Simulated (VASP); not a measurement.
Input of a VASP 6.6.1 run:

File INCAR:

```
SYSTEM = ZrO2
PREC = Accurate ; ENCUT = 900
EDIFF = 1E-7 ; ISMEAR = 0
SIGMA = 0.02 ; LREAL = .FALSE.
LASPH = .TRUE. ; NELM = 100
ALGO = Normal ; ISIF = 2
LWAVE = .FALSE. ; LCHARG = .FALSE.
GGA = PS
```

File KPOINTS:

```
Automatic mesh
0
G
  4 4 4
  0 0 0
```

POSCAR

```
ZrO2
1.0
    5.1264700000      0.0000000000     -0.0224900000
    0.0000000000      5.2163800000      0.0000000000
   -0.8540200000      0.0000000000      5.2235600000
Zr O
4 8
Direct
    0.2772600000      0.0429400000      0.2094900000
    0.7227400000      0.5429400000      0.2905100000
    0.7227400000      0.9570600000      0.7905100000
    0.2772600000      0.4570600000      0.7094900000
    0.0711000000      0.3383900000      0.3398400000
    0.9289000000      0.8383900000      0.1601600000
    0.9289000000      0.6616100000      0.6601600000
    0.0711000000      0.1616100000      0.8398400000
    0.4483700000      0.7578900000      0.4800400000
    0.5516300000      0.2578900000      0.0199600000
    0.5516300000      0.2421100000      0.5199600000
    0.4483700000      0.7421100000      0.9800400000
```

Potentials or basis: VASP PAW PBE potentials, release 64 (Zr_sv, O_h).

Run with:

```bash
$ cat potpaw_PBE.64/Zr_sv/POTCAR potpaw_PBE.64/O_h/POTCAR > POTCAR
$ mpirun -np 1 vasp_std > vasp.out
```

Question: Estimate the largest force.

Answer: 0.010 eV/Å.

Question: What does it give for the pressure?

Answer: -0.3 GPa.

Question: What does it give for the band gap on the k mesh?

Answer: 3.58 eV, indirect (least direct gap 3.67 eV).

Stress tensor (GPa, compression positive):
```
-0.28  0.00 -0.02
 0.00 -0.33  0.00
-0.02  0.00 -0.39
```

Caveat: the cutoff is under 1.25 times the usual one of these potentials, so pressure, stress and relaxed cells hold a basis-set (Pulay) error; the PAW data sets were made with another functional, which shifts forces and pressure a little.

**Experimental background.**

From “The Role of Oxygen Vacancies in Phase Transition and the Optical Absorption Properties within Nanocrystalline ZrO2”, 2024, pmc:11173411, for a bulk crystal of ZrO2: band gap 5.83 eV (direct).

Measured direct gap of ZrO2: 5.83 eV (direct; quoted in “The Role of Oxygen Vacancies in Phase Transition and the Optical Absorption Properties within Nanocrystalline ZrO2”, 2024, pmc:11173411). This calculation gives 3.67 eV (-2.16 eV). Spin-orbit coupling on Zr is left out. The value is that of PBEsol on a finite k mesh, which can miss the band edges, without temperature or zero-point motion. Semilocal functionals fall short of measured gaps as a rule.

Time and hardware: the PBEsol single point behind this (12 atoms in its input) took 27 min of wall time on one MPI rank of AMD EPYC 7R43 (Zen 3). The host was shared with other jobs, which can slow a run.
